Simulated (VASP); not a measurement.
## CeZn under changes of volume

One of the cells (25.833 Å³/atom); the others are scaled copies at fixed shape and fractional positions:

```
Ce Zn
1.0
     3.72450    0.00000    0.00000
     0.00000    3.72450    0.00000
     0.00000    0.00000    3.72450
Ce Zn
1 1
Direct
  0.50000 0.50000 0.50000
  0.00000 0.00000 0.00000
```

- Program: VASP 6.6.1
- Functional: PBE
- Potentials or basis: VASP PAW PBE potentials, release 64 (Ce, Zn)
- Cutoff: 520 eV
- k mesh: 7 × 7 × 7
- Occupations: fermi-dirac, width 0.05 eV
- Spin: collinear spin, ferromagnetic start
- Starting moments: [1.0, 0.0] μB

| volume (Å³/atom) | energy over the lowest point (meV/atom) | pressure (GPa) | moment (μB per cell) |
| --- | --- | --- | --- |
| 23.807 | 0.00 | -0.1 | 0.27 |
| 24.313 | 4.44 | -0.8 | 0.61 |
| 24.820 | 9.81 | -1.6 | 0.81 |
| 25.833 | 25.68 | -3.1 | 1.02 |
| 26.340 | 36.67 | -3.7 | 1.09 |
| 26.846 | ? | ? | ? |

Q: What does the run at 26.846 Å³/atom give?

A: Energy over the lowest point 49.59 meV/atom; pressure -4.3 GPa; moment 1.14 μB per cell.

Worked out: A Birch-Murnaghan fit of order 3 (a polynomial in V^(-2/3)) to the other rows has no minimum within the range. It gives 50.06 meV/atom at 26.846 Å³/atom, against the run's 49.59, and -dE/dV = -4.6 GPa, against -4.3. A parabola through the other rows of the moment, of slope -0.166 μB per Å³/atom there, extrapolates to 1.02 μB, against the run's 1.14.

Energies are extrapolated to zero smearing.

Caveats: the magnetic or orbital state may not be the lowest; without U or exact exchange the f levels are misplaced, which can close gaps and shift moments and volumes.

Cost: 5 timed runs behind this (PBE equation of state; inputs of 2 atoms) needed 34 to 41 s of wall time each (median 34 s), on one MPI rank of AMD EPYC 9R45 (Zen 5). Launch command: `mpirun -np 1 vasp_std > vasp.out`. The hosts were shared, so the times are rough.
